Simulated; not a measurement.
**What moves the field gradients of LiNbZnO4?**

Cell of run 1: a COD entry.

Space group P4_322 (No. 95); a = 6.0804, c = 8.3988 Å.

```csv
site,Wyckoff,site symmetry,x,y,z
Li,4a,.2.,0.2254,0.0000,0.2500
Nb,4b,.2.,0.5000,0.2156,0.0000
Zn,4c,..2,0.2619,0.2619,0.6250
O13,8d,1,0.2637,0.0186,0.9951
O21,8d,1,0.2679,0.4794,0.0172
```

One atom of each set is listed.

Relaxed positions (PBE, cell held):

Li (0.2179, 0.0000, 0.2500)
Nb (0.5000, 0.2133, 0.0000)
Zn (0.2581, 0.2581, 0.6250)
O13 (0.2619, 0.0171, 0.9979)
O21 (0.2651, 0.4818, 0.0162)

All runs are DFT with the program (plane waves and PAW, scalar-relativistic unless spin–orbit coupling is named, Γ-centred meshes, Fermi–Dirac smearing where given) in this cell.

Run 1: PBE, atoms as given; 420 eV, 4×4×3 k-points, smearing 0.02 eV.
Run 2: PBE, atoms relaxed; 420 eV, 4×4×3 k-points, smearing 0.02 eV.
Run 3: r2SCAN, at the relaxed atoms; 500 eV, 4×4×3 k-points, smearing 0.02 eV.
Run 4: PBE, at the relaxed atoms; 550 eV, 4×4×3 k-points, smearing 0.02 eV.

```
run  Nb V_zz (η)  Zn V_zz (η)  O13 V_zz (η)  O21 V_zz (η)
  1  1.79 (0.65)  1.09 (0.31)   4.22 (0.64)   4.04 (0.25)
  2  2.77 (0.99)  0.69 (0.62)   4.20 (0.52)   4.10 (0.27)
  3            ?            ?             ?             ?
  4  2.77 (0.99)  0.69 (0.62)   4.20 (0.52)   4.09 (0.27)
```

V_zz in 10²¹ V/m²; 4 of the 5 sets of like atoms are followed.

Q: Estimate the row of run 3.

A: Nb: -2.95 (0.99); Zn: 0.69 (0.56); O13: 3.98 (0.51); O21: 3.88 (0.33). It lies nearest to run 4, from whose tensors on these sites it differs by 0.31 at most (largest principal value of the difference, on Nb). Taken one at a time, the positions of the atoms (as given or relaxed) move the tensors on these sites by up to 1.30 (largest principal value of the change, on Nb), the functional (r2SCAN with its higher cutoff) by 0.31 (Nb), the cutoff by 0.01. On some sites the largest principal value moves to another axis from run to run, and the sign of V_zz can flip with it.

Without spin–orbit coupling (the program notes it for Nb) the gradients can shift by some per cent, and by up to a factor of two, as the program warns. With these PAW files V_zz is typically within 2 to 3 % of all-electron values, but misses above 10 % occur on Zn. In run 1 the atoms aren't at the calculated equilibrium (largest force 0.45 eV/Å).

Cost: 4 timed runs behind this (inputs of 28 atoms) took 40 s to 2.6 min of wall time each, on one thread of Intel Xeon 6975P-C (Granite Rapids). Launch command: `dft run input.yaml --threads 1 --pin off --max-ram 3072MiB --backend cpu --events-out ev --progress --plain --runs-dir out`. The hosts were shared, so the times are rough. The program was a development build.
